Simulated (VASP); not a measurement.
Crystal: MnN.

```
Mn N
1.0
     0.00000    2.11547    2.11547
     2.11547    0.00000    2.11547
     2.11547    2.11547    0.00000
Mn N
1 1
Direct
  0.00000 0.00000 0.00000
  0.75000 0.75000 0.75000
```

Measurements of this composition are mostly on another form, of space group No. 139.

Base run:

```yaml
Program: VASP 6.6.1
Functional: PBE
Potentials_or_basis: VASP PAW PBE potentials, release 64 (Mn_pv, N)
Cutoff: 520 eV
k_mesh: 8 × 8 × 8
Occupations: fermi-dirac, width 0.05 eV
Spin: collinear spin, ferromagnetic start
Starting_moments: "[4.0, 0.0] μB"
Hubbard_terms: Mn d U = 6 eV
```

Its results: band gap on the k mesh none (metal or under the smearing width); pressure 77.7 GPa; net moment 3.82 μB per cell; site moments Mn +3.91; N -0.21 μB.

The run is repeated on the same cell with these changes: hubbard terms from Mn d U = 6 eV to Mn d U = 2 eV. What comes out?

Band gap on the k mesh none (metal or under the smearing width); pressure 34.9 GPa; net moment 2.59 μB per cell; site moments Mn +2.67; N -0.12 μB.

Caveats: the pressure on the cell as given is tens of GPa; a cell with one magnetic atom can't hold antiferromagnetic order, which such compounds often take.

Of two timed runs behind this (PBE+U single point; inputs of 2 atoms), the shorter needed 13 s of wall time and the longer 14 s, on one MPI rank of Intel Xeon Platinum 8488C (Sapphire Rapids). Launch command: `mpirun -np 1 vasp_std > vasp.out`. The hosts were shared with other jobs.
